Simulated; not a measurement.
# Strain response of MgRh

Level of theory: DFT r2SCAN, scalar-relativistic, plane waves, PAW. Settings: 500 eV cutoff, 16×16×16 k-mesh, Gaussian smearing of 0.10 eV, no spin polarisation.

Starting point, cell and atoms relaxed:

```yaml
crystal:
  lattice:
    - [3.09036, 0.00000, 0.00000]
    - [0.00000, 3.09036, 0.00000]
    - [0.00000, 0.00000, 3.09036]
  atoms:
    - { symbol: Mg, position: [0.00000, 0.00000, 0.00000] }
    - { symbol: Rh, position: [0.50000, 0.50000, 0.50000] }
```

Deformation: biaxial strain in the a-b plane, with the length and tilt of c and the atoms relaxed, all within the symmetry that the strain leaves. Energies are extrapolated to zero smearing.

| strain (%) | ΔE (meV/atom) | a (Å) | b (Å) | c (Å) |
| --- | --- | --- | --- | --- |
| -4.5 | 36.4 | 2.951 | 2.951 | 3.264 |
| -3.0 | 16.0 | 2.998 | 2.998 | 3.198 |
| -1.5 | 3.9 | 3.044 | 3.044 | 3.141 |
| +0.0 | 0.0 | 3.090 | 3.090 | 3.090 |
| +1.5 | 3.9 | 3.137 | 3.137 | 3.047 |
| +3.0 | 15.4 | 3.183 | 3.183 | 3.010 |
| +4.5 | 34.3 | 3.229 | 3.229 | 2.977 |

What stiffness (1/V) d²E/dε² at zero strain does a cubic fit over all points give?

A cubic fit gives (1/V) d²E/dε² = 379 GPa at zero strain (twice the biaxial modulus).

How does the free axis c answer a small strain?

Between the innermost points its strain is -1.01 times the applied one.

Cost: 7 runs of about 12 core-minutes in all, on Arm Neoverse V1 (shared hosts).